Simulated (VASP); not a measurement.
CsH, 2 atoms in the cell. It takes space group Pm-3m (No. 221, cubic). Conventional cell: a = 3.725 Å, b = 3.725 Å, c = 3.725 Å, α = 90.00°, β = 90.00°, γ = 90.00°. Around Cs (site symmetry m-3m) lie 8 H at 3.23 Å. H (site symmetry m-3m) has 8 Cs at 3.23 Å as nearest neighbours. The cell comes from a database or a generator and needn't be the stable form of this composition.

```yaml
Program: VASP 6.6.1
Task: single point
Functional: PBEsol
Potentials_or_basis: VASP PAW PBE potentials, release 64 (Cs_sv, H)
Cutoff: 520 eV
k_mesh: 8 × 8 × 8
Occupations: gaussian, width 0.02 eV
Spin: no spin polarisation
Dipole_correction: no
Further_INCAR_settings: ALGO = Normal; EDIFF = 1e-06; NBANDS = 12
```

Potentials or basis: VASP PAW PBE potentials, release 64 (Cs_sv, H).

Run with:

```bash
$ cat potpaw_PBE.64/Cs_sv/POTCAR potpaw_PBE.64/H/POTCAR > POTCAR
$ mpirun -np 1 vasp_std > vasp.out
```

Hardware: 1 thread of Intel(R) Xeon(R) 6975P-C (Granite Rapids) (shared host).

Problem. Estimate the wall time of this run.

Solution. It took 7.4 s on 1 thread of Intel(R) Xeon(R) 6975P-C (Granite Rapids), on a shared host, peak memory 0.16 GiB. Counts: scf iterations 13, k points 35.
